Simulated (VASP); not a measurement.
The system is CrTe.

```
Cr Te
1.0
     3.98100    0.00000    0.00000
    -1.99050    3.44765    0.00000
     0.00000    0.00000    6.21100
Cr Te
2 2
Cartesian
  0.0000 0.0000 0.0000
  0.0000 0.0000 3.1055
  0.0000 2.2984 1.5528
  1.9905 1.1492 4.6583
```

```yaml
Program: VASP 6.6.1
Task: relaxation of cell and atoms
Functional: PBEsol
Potentials_or_basis: VASP PAW PBE potentials, release 64 (Cr_pv, Te)
Cutoff: 520 eV
k_mesh: 12 × 12 × 8
Occupations: gaussian, width 0.02 eV
Spin: collinear spin, ferromagnetic start
Starting_moments: "[4.0, 4.0, 0.0, 0.0] μB"
```

At the start: pressure 0.1 GPa; volume 21.31 Å³/atom.

**Question.** How do energy, volume and symmetry change on relaxing?

**Answer.** Over 12 steps the energy falls by 6.8 meV/atom and the volume is 20.85 Å³/atom (-2.2 %); space group P6_3/mmc (No. 194, to 0.05 Å); moment 6.73 μB per cell.

The path:
```
step  energy change (eV)  largest force (eV/Å)  pressure (GPa)  volume (Å³)
   1              0.0000                0.0000            0.06        85.25
   2             -0.0114                0.0000           -0.31        85.34
   3             -0.0224                0.0000           -0.66        85.47
   4             -0.0258                0.0000           -0.23        83.99
   5             -0.0260                0.0000            0.50        82.80
   6             -0.0267                0.0000           -0.04        83.46
   7             -0.0267                0.0000            0.22        83.19
   8             -0.0268                0.0000            0.08        83.33
   9             -0.0270                0.0000            0.09        83.30
  10             -0.0270                0.0000            0.09        83.29
  11             -0.0270                0.0000           -0.09        83.52
  12             -0.0271                0.0000            0.00        83.39
```

Final structure:
```yaml
crystal:
  lattice:
    - [4.03679, 0.00000, 0.00000]
    - [-2.01839, 3.49596, 0.00000]
    - [0.00000, 0.00000, 5.90893]
  atoms:
    - { symbol: Cr, position: [0.00000, 0.00000, 0.00000] }
    - { symbol: Cr, position: [0.00000, 0.00000, 0.50000] }
    - { symbol: Te, position: [0.33333, 0.66667, 0.25000] }
    - { symbol: Te, position: [0.66667, 0.33333, 0.75000] }
```

Caveat: the PAW data sets were made with another functional, which shifts forces and pressure a little; only a ferromagnetic start was run, and an antiferromagnetic order may lie lower in energy.

Run time: the PBEsol cell relaxation behind this (4 atoms in its input) needed 29 min of wall time on one MPI rank of Intel Xeon 6975P-C (Granite Rapids). The command was `mpirun -np 1 vasp_std > vasp.out`. The host was shared, so the time is rough.
